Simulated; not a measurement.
**Al2O3 with Ga replacing Al — gradients around a point defect**

Defect: Ga replacing Al, neutral cell, 40 atoms; a supercell of Al2O3 (corundum type, R-3c) built from a refined structure from the COD, with the ions relaxed around the defect (PBE).

```cif
data_Al15GaO24
_symmetry_space_group_name_H-M 'R3:H'
_symmetry_Int_Tables_number 146
_cell_length_a 9.5210
_cell_length_b 9.5210
_cell_length_c 12.9956
_cell_angle_alpha 90.000
_cell_angle_beta 90.000
_cell_angle_gamma 120.000
loop_
_atom_site_label
_atom_site_type_symbol
_atom_site_symmetry_multiplicity
_atom_site_Wyckoff_symbol
_atom_site_fract_x
_atom_site_fract_y
_atom_site_fract_z
Ga Ga 3 a 0.0000 0.0000 0.3568
Al2 Al 9 b 0.1668 0.8334 0.6857
Al5 Al 3 a 0.0000 0.0000 0.1486
Al6 Al 9 b 0.1673 0.8317 0.4821
Al9 Al 3 a 0.0000 0.0000 0.6478
Al10 Al 9 b 0.8324 0.1675 0.3144
Al13 Al 3 a 0.0000 0.0000 0.8517
Al14 Al 9 b 0.8335 0.1674 0.5188
O17 O 9 b 0.8202 0.9866 0.5827
O18 O 9 b 0.3194 0.4868 0.5831
O19 O 9 b 0.1573 0.1549 0.2476
O20 O 9 b 0.3200 0.9863 0.5838
O29 O 9 b 0.1871 0.0135 0.4179
O30 O 9 b 0.6797 0.5122 0.4163
O31 O 9 b 0.8469 0.8477 0.7500
O32 O 9 b 0.6805 0.0127 0.4158
```

One atom of each set is listed; the run and its k-mesh use a cell of 40 atoms with edges of 7.00, 7.00, 7.00 Å.

Method: Kohn–Sham DFT, PBE, plane waves and PAW, scalar-relativistic, 420 eV cutoff, Γ-centred 3×3×3 k-points, Fermi–Dirac smearing 0.01 eV.

Conventions: |V_zz| ≥ |V_yy| ≥ |V_xx|, η = (V_xx − V_yy)/V_zz, C_Q = eQV_zz/h.

Moments used: Q(69Ga) = 171.0 mb; Q(17O) = -25.58 mb; Q(27Al) = 146.6 mb.

The last gradient column comes from a run on the pure host: its own cell of 10 atoms at the same lattice, PBE, 7×7×7 k-points, ions relaxed with PBE. Small differences can come from the two k-meshes. Its pressure is 7 GPa.

**Question.** List the sites by distance from the defect with their parameters.

**Answer.** The run is not spin-polarised.

```tsv
site	atoms alike	distance (Å)	V_zz (10²¹ V/m²)	η	C_Q (MHz)	V_zz (η) in the pure host
Ga	1	0.00	2.76	0.00	11.4	Al 0.56 (0.00)
O29	3	1.90	-4.56	0.79	2.82	-3.88 (0.51)
O19	3	2.06	-3.85	0.52	2.38	-3.88 (0.51)
Al5	1	2.71	0.60	0.00	2.13	0.56 (0.00)
Al10	3	2.82	0.54	0.44	1.92	0.56 (0.00)
O32	3	3.20	-3.99	0.50	2.47	-3.88 (0.51)
Al6	3	3.21	0.51	0.36	1.82	0.56 (0.00)
O17	3	3.37	-3.88	0.49	2.40	-3.88 (0.51)
Al14	3	3.47	0.69	0.88	2.46	0.56 (0.00)
O20	3	3.58	-3.73	0.45	2.31	-3.88 (0.51)
Al9	1	3.78	0.50	0.00	1.78	0.56 (0.00)
O30	3	3.92	-3.73	0.57	2.30	-3.88 (0.51)
O18	3	4.45	-3.92	0.50	2.43	-3.88 (0.51)
Al13	1	5.88	0.52	0.00	1.85	0.56 (0.00)
```

The nearest sites are listed, then the nearest (where missing) and the farthest of each element: 14 of 16 sites, with |V_zz| up to 3.79 on the others.

Against the pure host, among the host's own atoms, the gradient tensor moves most on O29 at 1.90 Å, by 1.84 along its most changed direction (V_zz from -3.88 to -4.56); on Al13, the farthest listed (5.88 Å), it moves by 0.04.

The impurity has 6 O at 1.90–2.06 Å.

The defect repeats with the cell of 40 atoms, so it feels its images. Al14, O30 and Al13 lie about as near to a second image as to the first, so V_zz and η there (zeros too) aren't those beside a lone defect. The relaxation keeps the site symmetry 3 of the start, so the impurity can move only along its axis; a start off the site could end lower. The cell keeps the host's lattice, and with the defect in it the PBE pressure is 10 GPa. Where η is near 1 the sign of V_zz means little.

Run times: of two timed runs behind this (inputs of 10 to 40 atoms), the shorter took 36 s of wall time and the longer 2.7 min, on one thread of Arm Neoverse N1 or Arm Neoverse V1. Launch command: `dft run input.yaml --threads 1 --pin off --max-ram 3072MiB --backend cpu --events-out ev --progress --plain --runs-dir out`. The machines were shared, so the times are rough. The program was a development build.
